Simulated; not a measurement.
The system is FeSi2 (Linzhiite).

```
CELL_PARAMETERS angstrom
2.68400 0.00000 0.00000
0.00000 2.68400 0.00000
0.00000 0.00000 5.12800
ATOMIC_POSITIONS crystal
Fe 0.00000 0.00000 0.00000
Si 0.50000 0.50000 0.73000
Si 0.50000 0.50000 0.27000
```

| Quantity | Value |
| --- | --- |
| Program | unnamed code |
| Task | relaxation of cell and atoms |
| Functional | revPBE |
| Dispersion | D3(BJ) |
| Potentials or basis | built-in PAW |
| Cutoff | 420 eV (not typed: the program's choice for these potentials) |
| k mesh | 10 × 10 × 5 |
| Occupations | fermi-dirac, width 0.05 eV |
| Spin | collinear spin, ferromagnetic start |
| Starting moments | [3.0, 0.0, 0.0] μB |

At the start: volume 12.31 Å³/atom.

Where does the relaxation end?

It ends after 5 steps and the volume is 11.92 Å³/atom (-3.2 %); space group P4/mmm (No. 123, to 0.05 Å); moment 0.07 μB per cell.

The path:
| step | energy change (eV) | largest force (eV/Å) | volume (Å³) |
| --- | --- | --- | --- |
| 1 | 0.0000 | 0.5622 | 36.94 |
| 2 | -0.0326 | 0.0242 | 36.04 |
| 3 | -0.0343 | 0.0299 | 35.76 |
| 4 | -0.0343 | 0.0021 | 35.75 |
| 5 | -0.0340 | 0.0023 | 35.75 |

Final structure:
```yaml
crystal:
  lattice:
    - [2.65292, 0.00000, 0.00000]
    - [0.00000, 2.65292, 0.00000]
    - [0.00000, 0.00000, 5.08006]
  atoms:
    - { symbol: Fe, position: [0.00000, 0.00000, 0.00000] }
    - { symbol: Si, position: [0.50000, 0.50000, 0.72581] }
    - { symbol: Si, position: [0.50000, 0.50000, 0.27419] }
```

Caveat: the plane-wave basis is chosen anew once the cell has moved, so the energies of steps on either side of that aren't comparable; pairwise dispersion overbinds metals, which lowers pressure and volume; the PAW data sets come from PBE, with cores solved anew for the run's functional, which leaves a small shift of forces and pressure; the starting moments weren't kept.

Timing: a run of the revPBE+D3(BJ) cell relaxation behind this (3 atoms in its input) took 25 s of wall time on one thread of Intel Xeon at 2.3 GHz, with a peak memory of 0.41 GiB. Command: `dft run input.yaml --threads 1 --pin off --max-ram 3584MiB --backend cpu --events-out ev --progress --plain --runs-dir out`. The host was shared, and the program was a development build.
